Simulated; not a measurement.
## AlGaP2 (P-4m2): zone-centre phonons and dielectric response

Perturbation theory with PBEsol in a PAW code on the PBEsol cell, ground state and force constants on a 6×6×4 mesh. No spin polarisation and no zero-point or thermal motion.

Space group P-4m2 (No. 115), tetragonal; a = 3.861 Å, c = 5.446 Å in the conventional setting, 20.30 Å³ an atom. Al has 4 P at 2.36 Å; Ga has 4 P at 2.36 Å; P has 2 Ga at 2.36 Å and 2 Al at 2.36 Å.

```
CELL_PARAMETERS angstrom
3.86078 0.00000 0.00000
0.00000 3.86078 0.00000
0.00000 0.00000 5.44648
ATOMIC_POSITIONS crystal
Al 0.50000 0.50000 0.50000
Ga 0.00000 0.00000 0.00000
P 0.00000 0.50000 0.24974
P 0.50000 0.00000 0.75026
```

Optical modes without the longitudinal term:
```tsv
ω (cm⁻¹)	degeneracy	IR intensity, summed over the level ((D/Å)²/amu)
117	2	0.04
295	1	1.83
346	2	8.06
354	1	0.00
429	1	11.39
434	2	16.81
```

The zone-centre optical frequencies run from 117 to 434 cm⁻¹, none imaginary (the rest of the zone wasn't tested). With the long-range field the highest mode reaches 466 cm⁻¹. By the program's warning the force constants, and with them frequencies and ε⁰, aren't converged on this mesh. Of the real levels 5 are infrared active, the strongest at 434 cm⁻¹.

ε∞: 9.46 along x and y, 9.44 along z. With the ions relaxed, ε⁰ is 11.6 along all three axes, to this precision. Born charges, averaged over directions: Al +2.17, Ga +2.19, P -2.18 e.

For comparison, on the r2SCAN cell the mean ε∞ is 8.33 with r2SCAN (ground state on 6×6×4; least gap 1.89 eV), 9.21 with PBE (ground state on 6×6×4; least gap 1.61 eV).

Timing: 8 timed runs behind this needed 12 s to 3.3 min of wall time each (median 31 s), on 2 threads of Arm Neoverse N1 or Intel Xeon Platinum 8488C (Sapphire Rapids). Among them: PBE band structure (4 atoms), 12 s; PBEsol relaxation (4 atoms), 15 s; r2SCAN single point (4 atoms), 16 s; PBE relaxation (4 atoms), 27 s; r2SCAN relaxation (4 atoms), 36 s; PBEsol phonon run, 3.3 min. This isn't a like-for-like benchmark. The hosts were shared, and the program was a development build.
